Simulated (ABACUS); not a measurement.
TbAs:

```
CELL_PARAMETERS angstrom
0.00000 2.91200 2.91200
2.91200 0.00000 2.91200
2.91200 2.91200 0.00000
ATOMIC_POSITIONS crystal
Tb 0.50000 0.50000 0.50000
As 0.00000 0.00000 0.00000
```

| Property | Result |
| --- | --- |
| Program | ABACUS 3.10.1 |
| Task | single point |
| Functional | PBE |
| Potentials or basis | PseudoDojo NC SR 0.4.1 PBE standard, lanthanides 3+ (f in core) |
| Cutoff | 1143 eV |
| Density cutoff | 4572 eV |
| Basis | plane waves |
| k mesh | 8 × 8 × 8 |
| Occupations | fermi-dirac, width 0.05 eV |
| Spin | collinear spin, ferromagnetic start |
| Starting moments | [1.0, 1.0] μB |

On this cell: largest force zero by symmetry; net moment 0.00 μB per cell; band gap on the k mesh none (metal or under the smearing width).

The same run follows on a disturbed copy (atoms moved at random, drawn with an rms of 0.05 Å):

```
Tb As
1.0
     0.00000    2.91200    2.91200
     2.91200    0.00000    2.91200
     2.91200    2.91200    0.00000
Tb As
1 1
Cartesian
  2.9387 2.8651 2.9136
  -0.0092 -0.0061 0.0151
```

Problem. What changes?

Solution. The energy (extrapolated to zero smearing) moves by +4.0 meV/atom; largest force 0.284 eV/Å; net moment 0.00 μB per cell; band gap on the k mesh none (metal or under the smearing width).

Forces on the atoms (eV/Å):
```
Tb  -0.182  0.207  0.068
As   0.182 -0.207 -0.068
```

Caveats: the magnetic or orbital state may not be the lowest; all typed moments are zero, and the program then starts from 1 μB on every atom; spin-orbit coupling is left out, which moves the levels of the heavy elements; the 4f electrons are frozen in the core as for a trivalent ion, so they carry no moment and show no levels.

Of two timed runs behind this (PBE single point; inputs of 2 atoms), the shorter took 21 s of wall time and the longer 3.1 min, on 4 MPI ranks of Intel Xeon Platinum 8488C (Sapphire Rapids). Launch command: `OMP_NUM_THREADS=1 mpirun -np 4 abacus > log`. The hosts were shared with other jobs.
